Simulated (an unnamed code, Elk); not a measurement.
# Do Elk and the unnamed code agree on MoP (P-6m2)?

```yaml
crystal:
  lattice:
    - [3.22300, 0.00000, 0.00000]
    - [-1.61150, 2.79120, 0.00000]
    - [0.00000, 0.00000, 3.19100]
  atoms:
    - { symbol: Mo, position: [0.00000, 0.00000, 0.00000] }
    - { symbol: P, position: [0.33333, 0.66667, 0.50000] }
```

Cell and positions are as listed in the database, not relaxed. Both programs use LDA, scalar-relativistic bands, a 10×10×8 mesh for the density and a 16×16×16 mesh for the levels. Elk 11.2.3 with local patches: APW+lo, RKmax 7.5, extra and conduction local orbitals on the fine mesh. The unnamed code: LAPW with a basis error target of 1 meV/atom.

Q: How do the interband spectra along x compare, as means of ε₂ over windows of 3 eV (independent particles; Gaussian lines of σ = 0.15 eV in the unnamed code, Lorentzian lines of half width 0.14 eV in Elk)?

A: 

```csv
window (eV),Elk,unnamed code,unnamed code/Elk
3 to 6,12.25,12.39,1.01
6 to 9,9.46,9.63,1.02
9 to 12,5.43,5.55,1.02
12 to 15,2.25,2.18,0.97
15 to 18,0.70,0.65,0.92
```

Lorentzian tails move some weight between windows, most of all next to a gap or a strong peak.

Q: And the Drude plasma energy along x?

A: Elk's sum at the mesh points (smearing 0.14 eV) gives 5.14 eV, the unnamed code's at the mesh points (smearing 0.027 eV) 5.47 eV, and a sum over the unnamed code's slopes with each state quadratic over its cell 5.26 eV. Sums at mesh points hang on mesh and smearing, so their spread is mostly sampling and not basis.

Known limits: these sums move with the mesh, by several per cent and more for small sheets.

Wall times with 2 atoms in the input: LDA band structure in the unnamed code, 72 s, on one thread of Intel Xeon 6975P-C (Granite Rapids). Time covers all that its run computed. The hosts were shared with other jobs. The unnamed code was a development build.
